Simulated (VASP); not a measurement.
LuCuS2 in VASP: convergence with SIGMA

Input of the first run (SIGMA 0.3 eV); the others differ in this setting and in those tied to it:

Contents of INCAR:

```
SYSTEM = LuCuS2
ALGO = Normal ; EDIFF = 1E-6
ENCUT = 520 ; GGA = PE
ISIF = 2 ; ISMEAR = -1
LASPH = .True. ; LCHARG = .False.
LREAL = .False. ; LWAVE = .False.
NELM = 80 ; PREC = Accurate
SIGMA = 0.3
```

KPOINTS

```
k-points
0
Gamma
  8 8 5
  0 0 0
```

Contents of POSCAR:

```
LuCuS2
1.0
    3.8299524187      0.0000000000      0.0000000000
   -1.9149762093      3.3168360899      0.0000000000
    0.0000000000      0.0000000000      6.0658055101
Lu Cu S
1 1 2
Direct
    0.3333333333      0.6666666667      0.0028656000
    0.6666666667      0.3333333333      0.3976766000
    0.0000000000      0.0000000000      0.2690279400
    0.6666666667      0.3333333333      0.7734298600
```

Potentials or basis: VASP PAW PBE potentials, release 64 (Lu, Cu, S).

Run with:

```sh
$ cat potpaw_PBE.64/Lu/POTCAR potpaw_PBE.64/Cu/POTCAR potpaw_PBE.64/S/POTCAR > POTCAR
$ mpirun -np 1 vasp_std > vasp.out
```

The cell comes from a database or a generator and needn't be the stable form of this composition.

Hardware: 1 thread of Intel(R) Xeon(R) 6975P-C (Granite Rapids) (shared host).

Question: The values tried are 0.3 eV, 0.2 eV, 0.15 eV, 0.1 eV, 0.05 eV, 0.02 eV, 0.01 eV, loosest first. From which on does the energy stay within 1 meV/atom of the tightest run that finished?

Answer: From 0.15 eV on.

```
  SIGMA  energy less the tightest run, at zero smearing (meV/atom)  pressure (GPa)  largest force (eV/Å)  gap on the mesh (eV)  SCF cycles  CPU time (s)  peak memory (GiB)
 0.3 eV                                                       7.08            2.44                 0.166                 1.414          16            52               0.25
 0.2 eV                                                       1.10            2.37                 0.155                 1.394          16            53               0.25
0.15 eV                                                       0.21            2.38                 0.153                 1.390          16            54               0.25
 0.1 eV                                                       0.01            2.38                 0.152                 1.389          16            53               0.26
0.05 eV                                                       0.00            2.38                 0.152                 1.389          16            57               0.26
0.02 eV                                                       0.00            2.38                 0.152                 1.389          16            47               0.25
0.01 eV                                                       0.00            2.38                 0.152                 1.389          16            55               0.25
```

Against the tightest run, the pressure stays within 0.1 GPa from 0.3 eV on; the largest force stays within 0.005 eV/Å from 0.2 eV on; the gap on the mesh stays within 0.01 eV from 0.2 eV on. The tightest run that finished is the yardstick and may itself not be fully converged.

Caveat, for the tightest run too: spin-orbit coupling is left out, which moves the levels of the heavy elements; an odd mesh through Γ misses points on the zone boundary, where band edges often lie.
